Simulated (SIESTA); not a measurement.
Sr2SnO4 under changes of volume

One of the cells (14.586 Å³/atom); the others are scaled copies at fixed shape and fractional positions:

```
CELL_PARAMETERS angstrom
-2.01850 2.01850 6.26500
2.01850 -2.01850 6.26500
2.01850 2.01850 -6.26500
ATOMIC_POSITIONS crystal
Sn 0.00000 0.00000 0.00000
Sr 0.64700 0.64700 0.00000
Sr 0.35300 0.35300 0.00000
O 0.50000 0.00000 0.50000
O 0.00000 0.50000 0.50000
O 0.84700 0.84700 0.00000
O 0.15300 0.15300 0.00000
```

- Program: SIESTA 5.4.2
- Functional: PBEsol
- Potentials or basis: PseudoDojo 0.4 standard (PBEsol files)
- Basis: DZP (energy shift 0.003 Ry; two zetas on semicore shells; d shell added on Sr)
- Grid cutoff: 800 Ry
- Energy shift: 0.003 Ry
- k mesh: 7 × 7 × 7
- Occupations: fermi-dirac, width 0.05 eV
- Spin: no spin polarisation

```tsv
volume (Å³/atom)	energy over the lowest point (meV/atom)	pressure (GPa)	gap on the mesh (eV)	largest force (eV/Å)
13.711	108.52	21.0	3.74	5.354
14.003	74.26	16.7	3.55	4.896
14.294	47.38	12.9	3.36	4.496
14.586	27.17	9.4	3.18	4.110
14.878	?	?	?	?
15.170	4.01	3.5	2.83	3.448
15.461	0.00	0.9	2.67	3.142
```

What does the run at 14.878 Å³/atom give?

Energy over the lowest point 12.93 meV/atom; pressure 6.3 GPa; gap on the mesh 3.01 eV; largest force 3.769 eV/Å.

Worked out: A Birch-Murnaghan fit of order 3 (a polynomial in V^(-2/3)) to the other rows has its minimum at 15.58 Å³/atom, just outside them, with B0 = V·E''(V) = 123 GPa and B' = 4.5 at fixed shape and positions, which overstates the stiffness. It gives 12.88 meV/atom at 14.878 Å³/atom, against the run's 12.93, and -dE/dV = 6.3 GPa, against 6.3. A straight line through the other rows of the gap, of slope -8.93 eV per unit of ln V, gives 3.01 eV, against the run's 3.01.

Energies are extrapolated to zero smearing.

Caveats: spin-orbit coupling is left out, which moves the levels of the heavy elements; an odd mesh through Γ misses points on the zone boundary, where band edges often lie; the basis of atomic orbitals isn't converged, which shifts pressures, moduli and gaps; forces of over 1 eV/Å show positions far from the minimum, so gaps and moduli don't describe the material at rest.

Cost: 7 timed runs behind this (PBEsol single point; inputs of 7 atoms) took 98 s to 2.2 min of wall time each (median 1.8 min), on one thread of AMD EPYC 9R45 (Zen 5). Launch command of the longest: `siesta Sr2SnO4.fdf > Sr2SnO4.out 2>&1`. The hosts were shared with other jobs, which can slow a run.
